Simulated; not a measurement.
## YMg: input, output and frames of a trajectory

Computed with an electronic-structure code, DFT PBE, scalar-relativistic, plane waves, PAW. The runs took a 420 eV cutoff, a shifted (0.5, 0.5, 0.5 steps) 2×2×2 mesh and Fermi–Dirac smearing (0.05 eV). The mesh is coarse. No spin polarisation.

16 atoms, starting at 1.00 times the perfect crystal's volume (space group Pm-3m, the cell as given, not relaxed at this level); Langevin thermostat at 200 K (friction 0.05 fs⁻¹), fixed cell; 30 steps of 3 fs. The run is short and not equilibrated.

Self-consistency was reached.

The run took 91 s on 4 threads of Intel(R) Xeon(R) 6975P-C (Granite Rapids) (shared host), peak memory 1.2 GiB.

Command:
```bash
dft run input.yaml --threads 4 --pin off --max-ram 5120MiB --backend cpu --events-out ev --progress --plain --runs-dir out
```

Input:
```yaml
crystal:
  lattice:
    - [0.0, 0.0, 7.594]
    - [7.594, 0.0, 0.0]
    - [0.0, 7.594, 0.0]
  atoms:
    - { symbol: "Y", position: [0.25, 0.25, 0.25] }
    - { symbol: "Y", position: [0.75, 0.25, 0.25] }
    - { symbol: "Y", position: [0.25, 0.25, 0.75] }
    - { symbol: "Y", position: [0.75, 0.25, 0.75] }
    - { symbol: "Y", position: [0.25, 0.75, 0.25] }
    - { symbol: "Y", position: [0.75, 0.75, 0.25] }
    - { symbol: "Y", position: [0.25, 0.75, 0.75] }
    - { symbol: "Y", position: [0.75, 0.75, 0.75] }
    - { symbol: Mg, position: [0.0, 0.0, 0.0] }
    - { symbol: Mg, position: [0.5, 0.0, 0.0] }
    - { symbol: Mg, position: [0.0, 0.0, 0.5] }
    - { symbol: Mg, position: [0.5, 0.0, 0.5] }
    - { symbol: Mg, position: [0.0, 0.5, 0.0] }
    - { symbol: Mg, position: [0.5, 0.5, 0.0] }
    - { symbol: Mg, position: [0.0, 0.5, 0.5] }
    - { symbol: Mg, position: [0.5, 0.5, 0.5] }
basis:
  ecutwfc: 420
kpoints:
  mp_grid: { grid: [2, 2, 2], shift: [0.5, 0.5, 0.5] }
hamiltonian:
  xc: pbe
scf:
  occupations: { method: fermi_dirac, width: 0.05 }
  lower_state_search: "off"
  convergence: { dr2_threshold: 1.0e-07 }
output:
  forces: true
  stress: true
md:
  timestep: 3.0
  n_steps: 30
  ensemble: nvt_langevin
  temperature: 200.0
  initial_velocities: maxwell_boltzmann
  seed: 49990
  friction: 0.05
```

Output (its end):
```
...
  k-point 2: bands = ["-67.3446", "-67.3277", "-67.3212", "-67.3095", "-67.3069", "-67.2929", "-67.2779", "-67.2777", "-35.1069", "-35.0984", "-35.0695", "-35.0605", "-35.0119", "-35.0017", "-34.9735", "-34.9624", "-34.1035", "-34.0976", "-34.0938", "-34.0828", "-34.0810", "-34.0804", "-34.0774", "-34.0761", "-34.0717", "-34.0647", "-34.0641", "-34.0636", "-34.0616", "-34.0600", "-34.0582", "-34.0492", "-34.0468", "-34.0444", "-34.0351", "-34.0330", "-34.0320", "-34.0318", "-34.0302", "-34.0287", "-15.1512", "-15.1471", "-15.1315", "-15.1270", "-15.1208", "-15.1110", "-15.0894", "-15.0731", "-15.0635", "-15.0570", "-15.0428", "-15.0315", "-15.0259", "-15.0109", "-14.9982", "-14.9855", "-14.9780", "-14.9650", "-14.9431", "-14.9391", "-14.9291", "-14.9260", "-14.9122", "-14.8989", "2.8504", "4.1945", "4.2218", "4.2539", "5.1025", "5.1385", "5.1819", "5.8902", "6.3719", "6.4070", "6.4399", "6.8665", "6.8829", "6.8955", "7.0184", "7.0291", "7.6147", "7.6466", "7.6611", "7.7282", "7.7429", "8.2479", "8.2567", "8.2668", "8.6791", "8.7265", "8.7693", "9.0165", "9.0560", "9.1697", "9.4891", "9.5356", "9.5860", "9.6250", "9.8115", "9.8212", "9.8461"]
  k-point 3: bands = ["-67.3446", "-67.3277", "-67.3212", "-67.3095", "-67.3069", "-67.2929", "-67.2779", "-67.2777", "-35.1070", "-35.0984", "-35.0696", "-35.0605", "-35.0119", "-35.0017", "-34.9735", "-34.9624", "-34.1035", "-34.0976", "-34.0938", "-34.0828", "-34.0810", "-34.0804", "-34.0774", "-34.0761", "-34.0717", "-34.0647", "-34.0641", "-34.0636", "-34.0616", "-34.0600", "-34.0582", "-34.0492", "-34.0468", "-34.0444", "-34.0351", "-34.0330", "-34.0320", "-34.0318", "-34.0302", "-34.0287", "-15.1512", "-15.1473", "-15.1312", "-15.1271", "-15.1207", "-15.1110", "-15.0895", "-15.0731", "-15.0630", "-15.0580", "-15.0420", "-15.0317", "-15.0260", "-15.0111", "-14.9977", "-14.9856", "-14.9780", "-14.9650", "-14.9433", "-14.9393", "-14.9292", "-14.9260", "-14.9117", "-14.8991", "2.8503", "4.2136", "4.2243", "4.2309", "5.1298", "5.1427", "5.1520", "5.8853", "6.3920", "6.4134", "6.4199", "6.8681", "6.8839", "6.8958", "7.0111", "7.0295", "7.6224", "7.6470", "7.6584", "7.7239", "7.7390", "8.2548", "8.2628", "8.2709", "8.6873", "8.7112", "8.7436", "9.0543", "9.0824", "9.1312", "9.4701", "9.5382", "9.5704", "9.6213", "9.7974", "9.8465", "9.8742"]
--- MD trajectory: 30 steps, t = 0.0 → 90.0 fs ---
  final state: T = 188.2 K   F+E_penalty+E_count = -46181.89232755 eV   E_kin = 0.389235 eV
```

Frames along the run (Å, eV/Å; dE is the potential energy from the first frame):

```xyz
16
Lattice="0.000 0.000 7.594 7.594 0.000 0.000 0.000 7.594 0.000" Properties=species:S:1:pos:R:3:forces:R:3 pbc="T T T" time_fs=0.00 dE_eV=0.0000 T_K=188
Y     1.899    1.899    1.899    0.000    0.000    0.000
Y     1.899    1.899    5.696    0.000    0.000    0.000
Y     1.899    5.696    1.899    0.000    0.000    0.000
Y     1.899    5.696    5.696    0.000    0.000    0.000
Y     5.696    1.899    1.899    0.000    0.000    0.000
Y     5.696    1.899    5.696    0.000    0.000    0.000
Y     5.696    5.696    1.899    0.000    0.000    0.000
Y     5.696    5.696    5.696    0.000    0.000    0.000
Mg    0.000    0.000    0.000    0.000    0.000    0.000
Mg    0.000    0.000    3.797    0.000    0.000    0.000
Mg    0.000    3.797    0.000    0.000    0.000    0.000
Mg    0.000    3.797    3.797    0.000    0.000    0.000
Mg    3.797    0.000    0.000    0.000    0.000    0.000
Mg    3.797    0.000    3.797    0.000    0.000    0.000
Mg    3.797    3.797    0.000    0.000    0.000    0.000
Mg    3.797    3.797    3.797    0.000    0.000    0.000
16
Lattice="0.000 0.000 7.594 7.594 0.000 0.000 0.000 7.594 0.000" Properties=species:S:1:pos:R:3:forces:R:3 pbc="T T T" time_fs=9.00 dE_eV=0.0271 T_K=174
Y     1.897    1.882    1.891    0.024    0.077    0.055
Y     1.907    1.898    5.706   -0.036   -0.023   -0.077
Y     1.907    5.698    1.895   -0.051   -0.005    0.035
Y     1.929    5.692    5.676   -0.187    0.073    0.028
Y     5.688    1.925    1.901   -0.005   -0.066   -0.078
Y     5.694    1.901    5.697   -0.006    0.014    0.037
Y     5.693    5.684    1.894    0.017    0.057    0.007
Y     5.683    5.688    5.705    0.103    0.029   -0.031
Mg   -0.006   -0.016    0.020    0.022    0.045   -0.073
Mg   -0.034    0.033    3.782    0.096   -0.114    0.038
Mg    0.024    3.789   -0.032   -0.024    0.050    0.097
Mg    0.042    3.793    3.795   -0.141   -0.009    0.024
Mg    3.766   -0.011   -0.009    0.133    0.023    0.032
Mg    3.783    0.004    3.822    0.115   -0.006   -0.108
Mg    3.763    3.808   -0.008    0.083   -0.033    0.021
Mg    3.830    3.823    3.798   -0.143   -0.111   -0.008
16
Lattice="0.000 0.000 7.594 7.594 0.000 0.000 0.000 7.594 0.000" Properties=species:S:1:pos:R:3:forces:R:3 pbc="T T T" time_fs=15.00 dE_eV=0.0629 T_K=209
Y     1.886    1.882    1.885    0.078    0.070    0.121
Y     1.912    1.902    5.704   -0.045   -0.077   -0.091
Y     1.918    5.704    1.890   -0.086   -0.022    0.078
Y     1.943    5.679    5.663   -0.268    0.166    0.075
Y     5.679    1.948    1.901    0.014   -0.137   -0.105
Y     5.694    1.897    5.688    0.007    0.053    0.114
Y     5.695    5.678    1.887    0.027    0.078    0.017
Y     5.677    5.683    5.704    0.161    0.035    0.015
Mg   -0.007   -0.014    0.030    0.023    0.037   -0.120
Mg   -0.066    0.042    3.772    0.190   -0.146    0.048
Mg    0.041    3.789   -0.044   -0.057    0.057    0.113
Mg    0.057    3.794    3.800   -0.200   -0.005   -0.002
Mg    3.760   -0.019   -0.004    0.156    0.068   -0.012
Mg    3.792    0.002    3.849    0.118    0.004   -0.231
Mg    3.752    3.803   -0.010    0.106   -0.015    0.013
Mg    3.852    3.839    3.802   -0.225   -0.168   -0.034
16
Lattice="0.000 0.000 7.594 7.594 0.000 0.000 0.000 7.594 0.000" Properties=species:S:1:pos:R:3:forces:R:3 pbc="T T T" time_fs=24.00 dE_eV=0.1272 T_K=197
Y     1.884    1.888    1.885    0.112   -0.027    0.225
Y     1.911    1.904    5.694   -0.023   -0.155   -0.084
Y     1.935    5.718    1.886   -0.111   -0.053    0.167
Y     1.956    5.660    5.655   -0.306    0.245    0.108
Y     5.669    1.975    1.904    0.077   -0.280   -0.132
Y     5.701    1.897    5.673    0.026    0.130    0.265
Y     5.699    5.667    1.878    0.044    0.105    0.037
Y     5.684    5.683    5.721    0.184   -0.061    0.055
Mg   -0.001   -0.019    0.041    0.015    0.065   -0.162
Mg   -0.111    0.028    3.793    0.310   -0.116   -0.054
Mg    0.084    3.802   -0.033   -0.146    0.006    0.088
Mg    0.063    3.794    3.786   -0.215    0.036    0.015
Mg    3.769   -0.047    0.011    0.137    0.219   -0.111
Mg    3.830   -0.010    3.896    0.059    0.019   -0.399
Mg    3.733    3.771   -0.008    0.135    0.097   -0.003
Mg    3.878    3.863    3.798   -0.299   -0.230   -0.014
16
Lattice="0.000 0.000 7.594 7.594 0.000 0.000 0.000 7.594 0.000" Properties=species:S:1:pos:R:3:forces:R:3 pbc="T T T" time_fs=33.00 dE_eV=0.2005 T_K=173
Y     1.885    1.890    1.886    0.144   -0.070    0.287
Y     1.912    1.905    5.702    0.009   -0.239   -0.130
Y     1.952    5.740    1.888   -0.160   -0.149    0.196
Y     1.962    5.650    5.643   -0.268    0.270    0.171
Y     5.668    1.982    1.909    0.135   -0.367   -0.147
Y     5.713    1.906    5.670    0.026    0.136    0.329
Y     5.687    5.657    1.880    0.169    0.124    0.031
Y     5.697    5.680    5.725    0.165   -0.125    0.120
Mg   -0.015   -0.023    0.056    0.059    0.077   -0.214
Mg   -0.117    0.008    3.846    0.322   -0.060   -0.235
Mg    0.125    3.805   -0.037   -0.255    0.019    0.142
Mg    0.057    3.787    3.773   -0.166    0.089    0.047
Mg    3.790   -0.061    0.047    0.112    0.308   -0.281
Mg    3.861   -0.020    3.933   -0.003    0.061   -0.507
Mg    3.741    3.745   -0.033    0.096    0.196    0.104
Mg    3.903    3.874    3.780   -0.383   -0.271    0.085
16
Lattice="0.000 0.000 7.594 7.594 0.000 0.000 0.000 7.594 0.000" Properties=species:S:1:pos:R:3:forces:R:3 pbc="T T T" time_fs=42.00 dE_eV=0.2361 T_K=207
Y     1.889    1.900    1.886    0.152   -0.149    0.286
Y     1.903    1.899    5.724    0.099   -0.266   -0.219
Y     1.964    5.745    1.880   -0.231   -0.209    0.208
Y     1.974    5.651    5.633   -0.245    0.203    0.231
Y     5.673    1.987    1.918    0.184   -0.465   -0.156
Y     5.717    1.904    5.687    0.024    0.082    0.211
Y     5.667    5.637    1.885    0.320    0.178    0.009
Y     5.705    5.662    5.723    0.145   -0.108    0.131
Mg   -0.028   -0.036    0.041    0.094    0.084   -0.149
Mg   -0.091   -0.031    3.879    0.235    0.056   -0.327
Mg    0.145    3.802   -0.046   -0.338    0.058    0.196
Mg    0.044    3.780    3.750   -0.073    0.130    0.153
Mg    3.806   -0.072    0.080    0.112    0.354   -0.389
Mg    3.877   -0.046    3.920   -0.041    0.164   -0.458
Mg    3.781    3.740   -0.037   -0.056    0.195    0.120
Mg    3.898    3.873    3.769   -0.381   -0.305    0.151
16
Lattice="0.000 0.000 7.594 7.594 0.000 0.000 0.000 7.594 0.000" Properties=species:S:1:pos:R:3:forces:R:3 pbc="T T T" time_fs=48.00 dE_eV=0.2361 T_K=228
Y     1.899    1.894    1.892    0.121   -0.149    0.256
Y     1.898    1.889    5.736    0.153   -0.239   -0.271
Y     1.971    5.737    1.875   -0.266   -0.217    0.191
Y     1.986    5.657    5.629   -0.257    0.132    0.254
Y     5.681    1.991    1.928    0.196   -0.533   -0.201
Y     5.720    1.902    5.704    0.010    0.017    0.113
Y     5.654    5.624    1.890    0.395    0.221   -0.013
Y     5.709    5.644    5.728    0.142   -0.041    0.092
Mg   -0.031   -0.036    0.025    0.104    0.047   -0.071
Mg   -0.074   -0.041    3.888    0.173    0.061   -0.333
Mg    0.148    3.796   -0.056   -0.340    0.073    0.258
Mg    0.016    3.778    3.738    0.062    0.135    0.231
Mg    3.826   -0.070    0.083    0.072    0.338   -0.368
Mg    3.880   -0.065    3.898   -0.025    0.239   -0.364
Mg    3.806    3.735   -0.028   -0.152    0.174    0.086
Mg    3.902    3.851    3.780   -0.387   -0.259    0.140
16
Lattice="0.000 0.000 7.594 7.594 0.000 0.000 0.000 7.594 0.000" Properties=species:S:1:pos:R:3:forces:R:3 pbc="T T T" time_fs=57.00 dE_eV=0.2339 T_K=182
Y     1.927    1.883    1.912   -0.001   -0.094    0.164
Y     1.893    1.871    5.737    0.162   -0.178   -0.302
Y     1.972    5.728    1.883   -0.251   -0.214    0.110
Y     2.006    5.652    5.625   -0.302    0.137    0.260
Y     5.690    2.001    1.943    0.200   -0.611   -0.270
Y     5.727    1.912    5.728   -0.004   -0.107   -0.032
Y     5.644    5.607    1.895    0.377    0.291   -0.080
Y     5.708    5.619    5.733    0.155    0.104    0.062
Mg   -0.041   -0.025    0.005    0.149   -0.037    0.043
Mg   -0.062   -0.085    3.872    0.109    0.161   -0.255
Mg    0.144    3.792   -0.073   -0.275    0.059    0.357
Mg   -0.015    3.795    3.726    0.217    0.092    0.319
Mg    3.832   -0.071    0.060    0.077    0.320   -0.235
Mg    3.882   -0.054    3.855    0.012    0.194   -0.174
Mg    3.822    3.732   -0.014   -0.232    0.130    0.029
Mg    3.912    3.831    3.824   -0.393   -0.247    0.002
16
Lattice="0.000 0.000 7.594 7.594 0.000 0.000 0.000 7.594 0.000" Properties=species:S:1:pos:R:3:forces:R:3 pbc="T T T" time_fs=66.00 dE_eV=0.2517 T_K=157
Y     1.950    1.867    1.921   -0.135   -0.002    0.080
Y     1.894    1.847    5.721    0.088   -0.067   -0.244
Y     1.973    5.725    1.884   -0.281   -0.257    0.072
Y     2.003    5.651    5.620   -0.336    0.124    0.256
Y     5.694    1.990    1.957    0.137   -0.578   -0.344
Y     5.738    1.907    5.738   -0.065   -0.147   -0.102
Y     5.639    5.602    1.904    0.296    0.284   -0.148
Y     5.709    5.600    5.738    0.114    0.228    0.013
Mg   -0.048   -0.011   -0.014    0.193   -0.135    0.137
Mg   -0.070   -0.111    3.863    0.134    0.205   -0.229
Mg    0.138    3.817   -0.082   -0.213   -0.084    0.408
Mg   -0.043    3.796    3.712    0.346    0.078    0.377
Mg    3.815   -0.080    0.038    0.148    0.323   -0.157
Mg    3.849   -0.055    3.820    0.151    0.164   -0.013
Mg    3.826    3.724   -0.026   -0.250    0.112    0.051
Mg    3.901    3.816    3.870   -0.325   -0.248   -0.156
16
Lattice="0.000 0.000 7.594 7.594 0.000 0.000 0.000 7.594 0.000" Properties=species:S:1:pos:R:3:forces:R:3 pbc="T T T" time_fs=75.00 dE_eV=0.2730 T_K=177
Y     1.965    1.845    1.927   -0.228    0.075   -0.016
Y     1.899    1.832    5.698    0.048   -0.029   -0.159
Y     1.984    5.718    1.889   -0.318   -0.272    0.014
Y     1.995    5.647    5.615   -0.309    0.143    0.216
Y     5.695    1.972    1.970    0.112   -0.504   -0.448
Y     5.758    1.897    5.738   -0.146   -0.136   -0.112
Y     5.639    5.597    1.914    0.264    0.247   -0.197
Y     5.705    5.578    5.740    0.109    0.327   -0.063
Mg   -0.066   -0.009   -0.042    0.272   -0.209    0.248
Mg   -0.058   -0.100    3.855    0.099    0.121   -0.202
Mg    0.142    3.834   -0.110   -0.179   -0.186    0.514
Mg   -0.041    3.778    3.717    0.366    0.094    0.356
Mg    3.818   -0.074    0.016    0.159    0.252   -0.091
Mg    3.829   -0.062    3.806    0.251    0.165    0.066
Mg    3.803    3.721   -0.049   -0.160    0.060    0.120
Mg    3.905    3.773    3.900   -0.339   -0.149   -0.246
16
Lattice="0.000 0.000 7.594 7.594 0.000 0.000 0.000 7.594 0.000" Properties=species:S:1:pos:R:3:forces:R:3 pbc="T T T" time_fs=81.00 dE_eV=0.2720 T_K=196
Y     1.968    1.833    1.930   -0.275    0.122   -0.107
Y     1.900    1.823    5.682    0.029    0.034   -0.077
Y     1.980    5.703    1.889   -0.280   -0.202   -0.016
Y     1.993    5.643    5.615   -0.282    0.180    0.172
Y     5.690    1.958    1.973    0.144   -0.416   -0.491
Y     5.760    1.889    5.735   -0.163   -0.084   -0.118
Y     5.641    5.598    1.916    0.234    0.229   -0.201
Y     5.703    5.570    5.739    0.087    0.366   -0.135
Mg   -0.073   -0.006   -0.067    0.294   -0.262    0.318
Mg   -0.033   -0.081    3.855    0.017    0.033   -0.207
Mg    0.135    3.854   -0.117   -0.146   -0.281    0.522
Mg   -0.041    3.770    3.722    0.361    0.085    0.329
Mg    3.834   -0.066   -0.009    0.097    0.192    0.010
Mg    3.820   -0.041    3.780    0.263    0.063    0.167
Mg    3.782    3.717   -0.055   -0.077    0.042    0.133
Mg    3.895    3.750    3.911   -0.303   -0.102   -0.299
16
Lattice="0.000 0.000 7.594 7.594 0.000 0.000 0.000 7.594 0.000" Properties=species:S:1:pos:R:3:forces:R:3 pbc="T T T" time_fs=90.00 dE_eV=0.2845 T_K=188
Y     1.959    1.826    1.933   -0.336    0.141   -0.185
Y     1.911    1.824    5.665   -0.113    0.033    0.044
Y     1.977    5.678    1.875   -0.254   -0.055    0.048
Y     1.986    5.637    5.609   -0.260    0.244    0.127
Y     5.676    1.934    1.965    0.192   -0.258   -0.475
Y     5.765    1.885    5.731   -0.182   -0.018   -0.114
Y     5.630    5.594    1.917    0.207    0.221   -0.156
Y     5.690    5.571    5.752    0.022    0.337   -0.255
Mg   -0.102   -0.007   -0.075    0.384   -0.307    0.337
Mg   -0.022   -0.066    3.850   -0.035   -0.052   -0.204
Mg    0.116    3.885   -0.117   -0.088   -0.407    0.498
Mg   -0.043    3.768    3.745    0.326    0.060    0.223
Mg    3.840   -0.061   -0.056    0.045    0.169    0.177
Mg    3.816    0.004    3.758    0.233   -0.132    0.256
Mg    3.742    3.701   -0.044    0.058    0.057    0.061
Mg    3.869    3.717    3.928   -0.200   -0.034   -0.383
```